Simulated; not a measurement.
Input and command of a plane-wave DFT calculation:

```yaml
crystal:
  lattice:
    - [3.6971220906, 0.0, 0.0]
    - [0.0, 5.2285202022, 0.0]
    - [0.0, 0.0, 16.4955928379]
  atoms:
    - { symbol: Zr, position: [0.0, 0.0, 0.0248637043] }
    - { symbol: Zr, position: [0.5, 0.5, 0.1354360979] }
    - { symbol: S, position: [0.0, 0.5, 0.0221155596] }
    - { symbol: S, position: [0.5, 0.0, 0.1282658527] }
    - { symbol: Zr, position: [1.0, 0.0, 0.2395639021] }
    - { symbol: Zr, position: [0.5, 0.5, 0.3501362957] }
    - { symbol: S, position: [1.0, 0.5, 0.2467341473] }
    - { symbol: S, position: [0.5, 0.0, 0.3528844404] }
    - { symbol: S, position: [1.0, 0.0, 0.5221155596] }
    - { symbol: S, position: [0.5, 0.5, 0.6282658527] }
    - { symbol: Zr, position: [1.0, 0.5, 0.5248637043] }
    - { symbol: Zr, position: [0.5, 0.0, 0.6354360979] }
    - { symbol: S, position: [1.0, 0.0, 0.7467341473] }
    - { symbol: S, position: [0.5, 0.5, 0.8528844404] }
    - { symbol: Zr, position: [1.0, 0.5, 0.7395639021] }
    - { symbol: Zr, position: [0.5, 0.0, 0.8501362957] }
basis:
  ecutwfc: 420
kpoints:
  mp_grid: { grid: [16, 12, 6] }
hamiltonian:
  xc: pbe
scf:
  occupations: { method: gaussian, width: 0.1 }
output:
  forces: true
  stress: true
  eigenvalues: true
  write_density: true
  write_potential: true
  elf: true
  volumetric_format: npy
```

```bash
dft run input.yaml --threads 2 --pin off --max-ram 5120MiB --backend cpu --events-out ev --progress --plain --runs-dir out
```

Processor: AMD EPYC 7R43 64-Core Processor (Zen 3), 2 threads, on a host shared with other jobs.

Problem. Estimate time, memory and problem size.

Solution. About 4.1 min on 2 threads of AMD EPYC 7R43 64-Core Processor (Zen 3), with other jobs on the host, peak memory 4 GiB. It solves 88 bands at 252 k points (the mesh reduced by the symmetry that the task leaves, which can be less than the crystal's) with about 6239 plane waves, in 7 SCF iterations.
